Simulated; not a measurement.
**KAu5: the relaxed cell by functional**

The starting cell is an entry of the Crystallography Open Database (1993):

```yaml
crystal:
  lattice:
    - [5.66300, 0.00000, 0.00000]
    - [-2.83150, 4.90430, 0.00000]
    - [0.00000, 0.00000, 4.48300]
  atoms:
    - { symbol: K, position: [0.00000, 0.00000, 0.00000] }
    - { symbol: Au, position: [0.50000, 0.00000, 0.50000] }
    - { symbol: Au, position: [0.50000, 0.50000, 0.50000] }
    - { symbol: Au, position: [0.00000, 0.50000, 0.50000] }
    - { symbol: Au, position: [0.33333, 0.66667, 0.00000] }
    - { symbol: Au, position: [0.66667, 0.33333, 0.00000] }
```

Atoms and cell were relaxed at zero pressure with plane-wave PAW DFT (one set of PAW datasets, made under PBE, for all functionals; 420 eV; 7×7×7 Γ-centred mesh, fermi-dirac occupations of width 0.100 eV; no spin polarisation, no spin-orbit coupling, no dispersion correction), keeping the symmetry (P6/mmm, No. 191).

Q: What cells and energies do LDA, PBEsol, PBE give?

A: The relaxed conventional cells:

```json
{"functional": "LDA", "a (Å)": "5.595", "c (Å)": "4.447", "volume (Å³/atom)": "20.09", "formation energy (eV/atom)": "-0.198"}
{"functional": "PBEsol", "a (Å)": "5.665", "c (Å)": "4.484", "volume (Å³/atom)": "20.77", "formation energy (eV/atom)": "-0.180"}
{"functional": "PBE", "a (Å)": "5.803", "c (Å)": "4.548", "volume (Å³/atom)": "22.11", "formation energy (eV/atom)": "-0.230"}
{"functional": "the entry", "a (Å)": "5.663", "c (Å)": "4.483", "volume (Å³/atom)": "20.75", "formation energy (eV/atom)": "–"}
```

LDA gives the smallest volume and PBE the largest, 10.0 % more, the usual order, since LDA overbinds and PBE's gradient terms loosen the lattice. Against the entry's volume: LDA -3.2 %, PBEsol +0.1 %, PBE +6.5 %; PBEsol comes nearest. The formation energies span 0.05 eV an atom, lowest under PBE.

Caveats: each relaxation keeps the start's symmetry, so a distorted cell may lie lower; computed cells are at 0 K with fixed nuclei, while the entry holds thermal expansion, often some tenths of a per cent in volume and more in soft crystals; no spin-orbit coupling, which moves formation energies of heavy elements; formation energies are at zero smearing against the elements' usual phases under the same functional, gases as free molecules, uncorrected.

Cost: 4 timed runs behind this (inputs of 6 atoms) took 17 to 27 s of wall time each, on 2 threads of Intel Xeon 6975P-C (Granite Rapids). Launch command: `dft run input.yaml --threads 2 --pin off --max-ram 5632MiB --backend cpu --events-out ev --progress --plain --runs-dir out`. The hosts were shared, and the program was a development build.
